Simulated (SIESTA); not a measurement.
TiSe:

```
Se Ti
1.0
     3.55900    0.00000    0.00000
    -1.77950    3.08218    0.00000
     0.00000    0.00000    6.22000
Se Ti
2 2
Direct
  0.66667 0.33333 0.75000
  0.33333 0.66667 0.25000
  0.00000 0.00000 0.50000
  0.00000 0.00000 0.00000
```

Base run:

```yaml
Program: SIESTA 5.4.2
Functional: PBE
Potentials_or_basis: PseudoDojo 0.4 standard (PBE files)
Basis: DZP (energy shift 0.003 Ry; two zetas on semicore shells)
Grid_cutoff: 800 Ry
Energy_shift: 0.003 Ry
k_mesh: 9 × 9 × 5
Occupations: fermi-dirac, width 0.05 eV
Spin: no spin polarisation
```

Its results: band gap on the k mesh none (metal or under the smearing width); pressure 7.4 GPa.

Task: The run is repeated on the same cell with these changes: functional from PBE to PBEsol; potentials or basis from PseudoDojo 0.4 standard (PBE files) to PseudoDojo 0.4 standard (PBEsol files). What comes out?

Result: Band gap on the k mesh none (metal or under the smearing width); pressure 2.2 GPa.

Caveats: the basis of atomic orbitals isn't converged, which shifts pressures, moduli and gaps.

Wall times with 4 atoms in the input: PBE single point, 1.8 min; PBEsol single point, 2 min. They ran on one thread of Arm Neoverse V1. Launch command of the longer: `siesta TiSe.fdf > TiSe.out 2>&1`. Each time covers all that its run computed. The hosts were shared with other jobs, which can slow a run.
